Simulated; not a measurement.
Crystal: YNiC2.

```xyz
4
Lattice="3.6105 0.0000 0.0000 0.0000 2.2428 2.9912 0.0000 -2.2428 2.9912" Properties=species:S:1:pos:R:3 pbc="T T T"
Y     0.0000    0.0000    0.0188
Ni    1.8053    0.0000    3.6698
C     1.8053   -0.6846    1.8140
C     1.8053    0.6846    1.8140
```

The cell is a database's computed one.

```yaml
Program: an electronic-structure code
Task: single point
Functional: PBEsol
Potentials_or_basis: built-in PAW
Cutoff: "420 eV (not typed: the program's choice for these potentials)"
k_mesh: 7 × 8 × 8
Occupations: fermi-dirac, width 0.05 eV
Spin: collinear spin, ferromagnetic start
Starting_moments: "[0.0, 1.0, 0.0, 0.0] μB"
```

On this cell: pressure -3.6 GPa; largest force 0.168 eV/Å; net moment 0.00 μB per cell; band gap on the k mesh none (metal or under the smearing width).

The same run follows on a disturbed copy (atoms moved at random, drawn with an rms of 0.05 Å):

```
Y Ni C
1.0
     3.61052    0.00000    0.00000
     0.00000    2.24280    2.99123
     0.00000   -2.24280    2.99123
Y Ni C
1 1 2
Cartesian
  -0.0162 0.0411 0.0683
  1.7804 -0.0176 3.6765
  1.8209 -0.6763 1.8091
  1.8235 0.7058 1.8013
```

**Question.** What does the disturbed cell give?

**Answer.** The energy (extrapolated to zero smearing) moves by +8.5 meV/atom; pressure -3.8 GPa; largest force 0.775 eV/Å; net moment 0.00 μB per cell; band gap on the k mesh none (metal or under the smearing width).

Forces in eV/Å, atoms in the order of the input:
```
Y    0.096 -0.269 -0.358
Ni   0.202  0.724 -0.192
C   -0.133  0.141  0.088
C   -0.165 -0.596  0.461
```

Stress tensor (GPa, compression positive):
```
-3.49 -0.13 -0.34
-0.13 -3.03 -0.28
-0.34 -0.28 -4.84
```

Caveats: the PAW data sets come from PBE, with cores solved anew for the run's functional, which leaves a small shift of forces and pressure; the starting moments weren't kept.

Of two timed runs behind this (PBEsol single point; inputs of 4 atoms), the shorter needed 15 s of wall time and the longer 47 s, on 2 threads of Arm Neoverse V2. Launch command: `dft run input.yaml --threads 2 --pin off --max-ram 5632MiB --backend cpu --events-out ev --progress --plain --runs-dir out`. The hosts were shared, and the program was a development build.
